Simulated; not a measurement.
Density of states of Fe2O3 (C2/c, a = 8.325 Å, b = 4.737 Å, c = 5.249 Å, α = 90.00°, β = 122.29°, γ = 90.00°), in states per eV and primitive cell, averaged over bins of 0.5 eV. The calculation used an electronic-structure code, DFT PBE, scalar-relativistic, plane waves, PAW.

Settings: cutoff 420 eV, Γ-centred mesh 10×10×8 on the computed 10-atom cell, Gaussian smearing of 0.10 eV; collinear spin from starting moments 0.95 0.95 0.95 0.95 0 0 0 0 0 0 μB.

The cell is relaxed at this level. The states (both spins) are summed by tetrahedra on a 15×15×12 mesh at the self-consistent density. Energies are bin centres; the table starts no lower than −8 eV and ends at 6 eV, or lower where the solved bands end.

It is a metal at this level.

```
E − E_F (eV) total Fe 3d down Fe 3d up O 2p down O 2p up O 2s up O 2s down
       -7.80   7.85        0.65      0.84       2.76     2.86     0.04       0.04
       -7.30   6.65        0.62      0.83       2.40     2.47     0.03       0.04
       -6.80   7.32        0.84      1.11       2.59     2.56     0.02       0.02
       -6.30   9.47        1.23      1.77       3.00     3.26     0.03       0.03
       -5.80   8.61        1.59      1.21       3.37     2.28     0.02       0.02
       -5.30   5.43        0.58      0.65       2.01     2.00     0.03       0.03
       -4.80   7.23        0.61      0.80       2.69     2.92     0.03       0.03
       -4.30   7.20        0.55      0.70       2.99     2.79     0.03       0.03
       -3.80   6.39        0.44      0.68       2.43     2.71     0.02       0.02
       -3.30   4.11        0.38      0.22       2.49     0.94     0.00       0.01
       -2.80   0.29        0.00      0.22       0.04     0.03     0.00       0.00
       -2.30   3.01        0.00      2.57       0.00     0.40     0.02       0.00
       -1.80   3.80        0.00      3.44       0.00     0.31     0.01       0.00
       -1.30  11.67        3.14      7.26       0.18     0.93     0.05       0.01
       -0.80  13.82        4.86      6.74       0.43     1.58     0.03       0.03
       -0.30   6.59        5.68      0.14       0.64     0.04     0.00       0.04
        0.20   8.55        6.23      0.95       0.91     0.24     0.11       0.04
        0.70   5.91        1.64      2.66       0.27     0.98     0.25       0.04
        1.20   7.78        3.11      2.11       0.90     1.16     0.15       0.27
        1.70   7.52        2.48      2.11       1.12     1.48     0.08       0.16
        2.20   7.47        2.35      1.95       1.40     1.58     0.02       0.09
        2.70   3.59        2.07      0.00       1.45     0.00     0.00       0.03
        3.20   0.03        0.02      0.00       0.01     0.00     0.00       0.00
        3.70   0.00        0.00      0.00       0.00     0.00     0.00       0.00
        4.20   0.00        0.00      0.00       0.00     0.00     0.00       0.00
        4.70   0.00        0.00      0.00       0.00     0.00     0.00       0.00
        5.20   0.00        0.00      0.00       0.00     0.00     0.00       0.00
        5.70   0.07        0.00      0.00       0.00     0.00     0.02       0.01
```

The columns after the total are the main Löwdin projections on the occupied valence shells of the potentials; 4 others are left out. The rest of the total lies in those, in shells that are empty in the free atom, which aren't projected, and between the atoms.

Moments started parallel, and an antiferromagnetic order may lie lower.

Only this magnetic start was tried.

Timing: 3 timed runs behind this took 18 s to 7.2 min of wall time each, on 1 to 2 threads of Arm Neoverse V1 (where recorded). Launch command of the longest: `dft run input.yaml --threads 2 --pin off --max-ram 5120MiB --backend cpu --events-out ev --progress --plain --runs-dir out`. Some hosts were shared, so the times are rough. The program was a development build.
